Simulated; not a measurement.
# Li2VO2 (P-3m1): reference runs

How does Li2VO2 come out in PBE? The cell is run as given and disturbed.

Program: an electronic-structure code. These are calculated values, not measurements. Logs are shortened: lines on timing, memory, paths and dates and some standing lists are left out, and cuts for length are marked.

## 1. Starting point

It takes space group P-3m1 (No. 164, trigonal). The conventional cell has a = 3.230 Å, b = 3.230 Å, c = 5.193 Å, α = 90.00°, β = 90.00°, γ = 120.00°. V (site symmetry -3m) is surrounded by 6 O at 2.24 Å. O (site symmetry 3m) has 4 Li at 1.98 to 2.05 Å and 3 V at 2.24 Å as nearest neighbours. Around Li (site symmetry 3m) lie 4 O at 1.98 to 2.05 Å.

The cell comes from a database or a generator and needn't be the stable form of this composition.

## 2. Single point, PBE, collinear spin, ferromagnetic start

Input file input.yaml:

```yaml
crystal:
  lattice:
    - [3.2301733569, 0.0, 0.0]
    - [-1.6150866784, 2.7974121857, 0.0]
    - [0.0, 0.0, 5.193099]
  atoms:
    - { symbol: V, position: [0.0, 0.0, 0.5], spin: 2.0 }
    - { symbol: O, position: [0.6666666667, 0.3333333333, 0.259847] }
    - { symbol: O, position: [0.3333333333, 0.6666666667, 0.740153] }
    - { symbol: Li, position: [0.6666666667, 0.3333333333, 0.865352] }
    - { symbol: Li, position: [0.3333333333, 0.6666666667, 0.134648] }
hamiltonian:
  xc: pbe
  pseudopotentials: { kind: paw }
magnetization:
  spin_polarized: true
kpoints:
  mp_grid: { grid: [9, 9, 5] }
scf:
  occupations: { method: fermi_dirac, width: 0.05 }
output:
  forces: true
  stress: true
  eigenvalues: true
```

Potentials or basis: built-in PAW.

Run with:

```console
dft run input.yaml --threads 2 --pin off --max-ram 5120MiB --backend cpu --events-out ev --progress --plain --runs-dir out
```

The program printed:

```text
Warning: RAYON_NUM_THREADS=2 ignored (pool sized by the plan → 2); use --threads N
Engine: dft, aarch64-unknown-linux-gnu
Pseudopotentials: kind: paw
Pseudopotential: V, paw, valence charge 13, recommended cutoff 420 eV (normal), V.paw
Pseudopotential: O, paw, valence charge 6, recommended cutoff 420 eV (normal), O.paw
Pseudopotential: Li, paw, valence charge 3, recommended cutoff 420 eV (normal), Li.paw
Functional definition: PBE
  parameter kappa = 0.804
  parameter beta = 0.06672455060314922
  exchange = pbe_x(kappa = kappa, mu = beta*pi^2/3)
  correlation = pbe_c(beta = beta)
Crystal: 5 atoms, lattice volume = 46.925 Å³
Basis set: ecut = 420 eV, 941 PW (Γ), exchange–correlation on 48×48×72 points (8 copies of the dense FFT grid, shifted against one another)
Bands: 22, of which v1, the nominal top of the filled ones, is band 16 counted from 1 (15 counted from 0)
Symmetry: 12 space group operations
Space group: P-3m1 (ITA 164), of the structure as read, at distance tolerance 3.6e-5 Å
Magnetic group: BNS 164.85 (UNI 1315), of the structure as read, at distance tolerance 3.6e-5 Å
k-points: 50 of 405
Non-local potential: V, projectors of the file, l = 0: 3, l = 1: 2, l = 2: 3, l = 3: 1
Non-local potential: O, projectors of the file, l = 0: 2, l = 1: 2, l = 2: 1
Non-local potential: Li, projectors of the file, l = 0: 3, l = 1: 2, l = 2: 1
PAW form: soft (Blöchl's): semilocal exchange-correlation on the pseudo side does not see the compensation charge
PAW one-centre angular grid: V, 590 points (default); XC on 64 Gauss nodes
PAW one-centre angular grid: O, 110 points (default); XC on 64 Gauss nodes
PAW one-centre angular grid: Li, 110 points (default); XC on 64 Gauss nodes
Initial density: superposition of atomic densities (chi_scale 0.1, normalization cell, long waves kept (reshape's long-wave potential 0.07 eV rms))
Starting moments: Σ|m| = 2 μB on 1 of 5 sites
Initial wavefunctions: pseudopotential atomic-orbital guess
Functional: x = pbe(κ = 0.804, μ = 0.2195149727645171), c = pbe(β = 0.06672455060314922)
SCF iter   1: F=—  HF=-4460.185080 eV  |F-HF|=—  |Δ(HF+E_count)|=         —  Δρ=1.16e-1 (↑1.16e-1 ↓3.32e-2)  dr2=6.56e0  dr2_m=1.39e0  M=3.000 μB ∫|m|=3.068 μB  β_m=0.30  ethr=3.10e-3  ⟨swp⟩=4.1  Hψ=8142  notcnv=0
Mixer restart at iter 1: flushing history
preconditioner: auto → none  [insulator: Δε(μ)=0.718 eV  Ē_g=10.631 eV  σ=0.050 eV  W_gap=1.00  n_scr=10 (ndim 8)  ℏωp=23.6 eV  f_vac=0.000  D(μ)=0.00/eV (n_scr^D=0)  ε∞_Penn≈5.9]
SCF iter   2: F=—  HF=-4459.944947 eV  |F-HF|=—  |Δ(HF+E_count)|=   2.40e-1  Δρ=4.01e-2 (↑4.01e-2 ↓2.22e-2)  dr2=5.45e-1  dr2_m=2.64e-1  M=2.918 μB ∫|m|=2.927 μB  β_m=0.32  ethr=3.10e-3  ⟨swp⟩=3.0  Hψ=5393  notcnv=0  defer=77
preconditioner: auto → Kerker (q_TF=auto, 2.546 Å⁻¹)  [metal: Δε(μ)=0.045 eV  Ē_g=11.496 eV  σ=0.050 eV  W_gap=0.21  n_scr=10 (ndim 8)  ℏωp=23.6 eV  f_vac=0.000  D(μ)=1.04/eV (n_scr^D=2)]
spin=Collinear: Kerker preconditioning applied to the charge; magnetization (m = ρ↑ − ρ↓) channel mixes plain (no charge-response kernel on spin).
SCF iter   3: F=—  HF=-4459.967134 eV  |F-HF|=—  |Δ(HF+E_count)|=   2.22e-2  Δρ=3.06e-2 (↑3.06e-2 ↓1.58e-2)  dr2=2.61e-1  dr2_m=1.58e-1  M=2.972 μB ∫|m|=2.984 μB  β_m=0.66  ethr=1.76e-3  ⟨swp⟩=2.0  Hψ=3145  notcnv=0  defer=77
SCF iter   4: F=—  HF=-4460.100242 eV  |F-HF|=—  |Δ(HF+E_count)|=   1.33e-1  Δρ=3.92e-3 (↑3.92e-3 ↓2.80e-3)  dr2=1.79e-2  dr2_m=2.12e-3  M=2.998 μB ∫|m|=3.018 μB  β_m=0.76  ethr=8.43e-4  ⟨swp⟩=2.0  Hψ=4727  notcnv=0  defer=77
SCF iter   5: F=—  HF=-4460.101746 eV  |F-HF|=—  |Δ(HF+E_count)|=   1.50e-3  Δρ=1.27e-3 (↑1.27e-3 ↓1.23e-3)  dr2=3.78e-3  dr2_m=2.83e-5  M=2.999 μB ∫|m|=3.019 μB  β_m=0.88  ethr=5.77e-5  ⟨swp⟩=2.0  Hψ=2761  notcnv=0  defer=77
SCF iter   6: F=—  HF=-4460.103752 eV  |F-HF|=—  |Δ(HF+E_count)|=   2.01e-3  Δρ=5.39e-4 (↑5.39e-4 ↓3.16e-4)  dr2=4.45e-4  dr2_m=1.20e-5  M=2.999 μB ∫|m|=3.021 μB  β_m=0.94  ethr=1.22e-5  ⟨swp⟩=2.0  Hψ=3497  notcnv=0  defer=77
SCF iter   7: F=—  HF=-4460.103968 eV  |F-HF|=—  |Δ(HF+E_count)|=   2.15e-4  Δρ=1.47e-4 (↑1.47e-4 ↓9.38e-5)  dr2=2.96e-5  dr2_m=8.43e-7  M=2.999 μB ∫|m|=3.021 μB  β_m=0.97  ethr=1.43e-6  ⟨swp⟩=2.3  Hψ=3230  notcnv=0  defer=77
SCF iter   8: F=—  HF=-4460.103928 eV  |F-HF|=—  |Δ(HF+E_count)|=   3.98e-5  Δρ=9.54e-5 (↑9.54e-5 ↓5.51e-5)  dr2=7.57e-6  dr2_m=1.46e-6  M=2.999 μB ∫|m|=3.021 μB  β_m=0.99  ethr=9.56e-8  ⟨swp⟩=2.2  Hψ=3556  notcnv=0  defer=77
SCF iter   9: F=—  HF=-4460.103928 eV  |F-HF|=—  |Δ(HF+E_count)|=   1.07e-7  Δρ=2.09e-5 (↑1.45e-5 ↓2.09e-5)  dr2=7.54e-7  dr2_m=2.76e-8  M=2.999 μB ∫|m|=3.021 μB  β_m=0.99  ethr=2.44e-8  ⟨swp⟩=2.0  Hψ=2932  notcnv=0  defer=77
SCF iter  10: F=—  HF=-4460.103928 eV  |F-HF|=—  |Δ(HF+E_count)|=   3.03e-9  Δρ=7.71e-6 (↑7.71e-6 ↓5.44e-6)  dr2=1.51e-7  dr2_m=2.96e-9  M=2.999 μB ∫|m|=3.021 μB  β_m=1.00  ethr=2.43e-9  ⟨swp⟩=2.5  Hψ=2825  notcnv=0  defer=77
SCF iter  11: F=-4460.103928 eV  HF=-4460.103928 eV  |F-HF|=1.91e-10  |Δ(HF+E_count)|=  9.70e-10  Δρ=1.96e-6 (↑1.96e-6 ↓1.22e-6)  dr2=4.84e-9  dr2_m=1.53e-10  M=2.999 μB ∫|m|=3.021 μB  ethr=3.23e-10  ⟨swp⟩=4.3  Hψ=8032  notcnv=0
SCF 1 converged in 11 iterations: F = -4460.103928 eV  dr2 = 4.84e-9
SCF converged after 11 iterations
Magnetization: 2.9991 μB (16.9995 up, 14.0005 down)
Absolute magnetization: 3.0202 μB (∫|ρ↑−ρ↓|, with the PAW one-centre terms)
Spin contamination: 0.0088 ħ² per cell (⟨S²⟩ above its minimum at these occupations)
Per-site moments (μB) at R_I (Å): [(2.272100594729563, 0.9254500324639074), (0.0271948580014019, 0.8146983303946451), (0.027194858001401784, 0.8146983303946452), (0.004918950848973154, 0.8146983303946452), (0.004918950848972971, 0.8146983303946451)]
Free energy (F): -4460.103928 eV
Harris-Foulkes:  -4460.103928 eV  (|F-HF|=1.91e-10)
Internal energy: -4460.103610 eV  (E = F + TS)
E sigma→0 (E₀):  -4460.103769 eV
Entropy (-TS):   -0.000318 eV (-0.064 meV/atom)
Fermi energy:    10.580875 eV
--- Per-component energies (eV) ---
  E_band       = -372.003384
  E_kinetic    = 731.421918
  E_local      = -2185.797151  (includes V_loc(G=0)·N_el)
  E_nonlocal   = -8.717289
  E_hartree    = 886.874148
  E_xc         = -299.875809
  E_vxc        = -381.756708  (∫ρ·V_xc dr)
  E_paw        = -1475.492895  (= ΣΔE_a)
  E_vpaw       = -300.907167  (= ΣTr[D̂ρ^β])
  E_aug_tail   = 0.005254  (compensation charges beyond the density's cutoff)
  E_ewald      = -2108.521786
  E_smearing   = -0.000318  (= −TS)
  E_closure    = -0.000000  (closes the sum)
  Σ components = -4460.103928   (vs F -4460.103928, Δ=0.00e0)
--- Forces (eV/Å), atoms counted from 1 ---
  atom   1  V      0.00000000     0.00000000     0.00000000
  atom   2  O      0.00000000     0.00000000     0.26517051
  atom   3  O     -0.00000000    -0.00000000    -0.26517051
  atom   4  Li    -0.00000000    -0.00000000    -0.08525513
  atom   5  Li     0.00000000     0.00000000     0.08525513
  max |Σ_I F_I| component: 5.55e-17 eV/Å
--- Stress (GPa, compression-positive) ---
       -4.597885      -0.000000       0.000000
       -0.000000      -4.597885       0.000000
        0.000000       0.000000      -4.447700
  P = ⅓ Tr σ = -4.5478 GPa (-45.478 kbar)
--- Band table (eV; the first three rows and the last of 100) ---
  k-point 0 ↑: bands = ["-54.8939", "-36.5814", "-36.4305", "-28.8321", "-28.7416", "-28.7416", "-9.8391", "-9.1919", "2.6279", "4.7281", "4.7281", "6.0371", "6.0371", "6.1507", "9.3360", "9.3360", "9.4508", "10.8828", "11.6588", "11.6588", "14.6744", "16.2636"]
  k-point 1 ↑: bands = ["-54.8939", "-36.5817", "-36.4302", "-28.8320", "-28.7416", "-28.7416", "-9.8137", "-9.2273", "2.8692", "4.7702", "4.7702", "5.7196", "5.9712", "5.9712", "9.3250", "9.3250", "9.4929", "11.2983", "11.7190", "11.7190", "14.2731", "16.0993"]
  k-point 2 ↑: bands = ["-54.8939", "-36.5822", "-36.4298", "-28.8319", "-28.7416", "-28.7416", "-9.7651", "-9.2919", "3.4698", "4.8485", "4.8485", "4.8591", "5.8539", "5.8539", "9.3073", "9.3073", "9.5614", "11.8170", "11.8170", "12.2110", "13.3819", "15.8129"]
  k-point 49 ↓: bands = ["-52.3462", "-36.4915", "-36.4915", "-26.3368", "-26.3368", "-26.2794", "-9.1945", "-9.1945", "3.8315", "4.1249", "4.1249", "4.3023", "5.1247", "5.1247", "12.3424", "12.3424", "12.5623", "13.2732", "13.2732", "14.4809", "17.1027", "17.1027"]
```

Run time: 4.8 s. Hardware: 2 threads of Arm Neoverse V1, shared host; peak memory 0.39 GiB.

Results:

| Property | Result |
| --- | --- |
| Free energy | -4460.1039 eV |
| Pressure | -4.5 GPa |
| Largest force | 0.265 eV/Å |
| Band gap on the k mesh | 0.53 eV, indirect (least direct gap 0.56 eV) |
| Net moment | 3.00 μB per cell |
| Absolute moment | 3.02 μB per cell |
| Site moments | V +2.27; O +0.03; Li +0.00 μB |

Forces in eV/Å, atoms in the order of the input:
```
V    0.000  0.000  0.000
O    0.000  0.000  0.265
O    0.000  0.000 -0.265
Li   0.000  0.000 -0.085
Li   0.000  0.000  0.085
```

Stress tensor (GPa, compression positive):
```
-4.60  0.00  0.00
 0.00 -4.60  0.00
 0.00  0.00 -4.45
```

Caveat: odd divisions of the mesh miss points on the zone boundary, where band edges often lie, so the gap on the mesh can be too wide; the pressure holds a Pulay correction of +0.5 GPa for the finite cutoff. As with any semilocal functional, this PBE gap is likely too small.

## 3. Single point, PBE, collinear spin, ferromagnetic start (atoms moved at random, drawn with an rms of 0.05 Å)

Input file input.yaml:

```yaml
crystal:
  lattice:
    - [3.2301733569, 0.0, 0.0]
    - [-1.6150866784, 2.7974121857, 0.0]
    - [0.0, 0.0, 5.193099]
  atoms:
    - { symbol: V, position: [-0.001329, 0.015774, 0.492213], spin: 2.0 }
    - { symbol: O, position: [0.676079, 0.334502, 0.266286] }
    - { symbol: O, position: [0.338743, 0.677879, 0.748257] }
    - { symbol: Li, position: [0.675185, 0.349738, 0.856338] }
    - { symbol: Li, position: [0.343771, 0.675799, 0.128505] }
hamiltonian:
  xc: pbe
  pseudopotentials: { kind: paw }
magnetization:
  spin_polarized: true
kpoints:
  mp_grid: { grid: [9, 9, 5] }
scf:
  occupations: { method: fermi_dirac, width: 0.05 }
output:
  forces: true
  stress: true
  eigenvalues: true
```

Potentials or basis: built-in PAW.

Run with:

```console
dft run input.yaml --threads 2 --pin off --max-ram 5120MiB --backend cpu --events-out ev --progress --plain --runs-dir out
```

Run time: 31 s. Hardware: 2 threads of Arm Neoverse V1, shared host; peak memory 0.65 GiB.

The run converged. Its results:

```
Free energy            : -4460.0713 eV
Pressure               : -4.1 GPa
Largest force          : 0.554 eV/Å
Band gap on the k mesh : 0.50 eV, indirect (least direct gap 0.54 eV)
Net moment             : 3.00 μB per cell
Absolute moment        : 3.02 μB per cell
Site moments           : V +2.19; O +0.03; Li +0.00, +0.01 μB
```

Forces in eV/Å, atoms in the order of the input:
```
V    0.344 -0.188  0.292
O   -0.276  0.233  0.089
O   -0.022  0.041 -0.552
Li   0.000 -0.077  0.042
Li  -0.047 -0.008  0.129
```

Stress tensor (GPa, compression positive):
```
-4.08 -0.34  0.50
-0.34 -4.67 -0.35
 0.50 -0.35 -3.69
```

Levels at points of the mesh, in eV from the valence-band top:
Spin up:
```csv
k point,band 15,band 16,band 17,band 18,band 19,band 20
"(0.00, 0.00, 0.00)",-0.95,-0.88,-0.77,0.62,1.34,1.48
```
Spin down:
```csv
k point,band 12,band 13,band 14,band 15,band 16,band 17
"(0.00, 0.00, 0.00)",-4.15,-4.13,-4.05,1.27,1.84,1.88
```

Caveat: odd divisions of the mesh miss points on the zone boundary, where band edges often lie, so the gap on the mesh can be too wide; the pressure holds a Pulay correction of +0.5 GPa for the finite cutoff. A k mesh can miss the band edges.
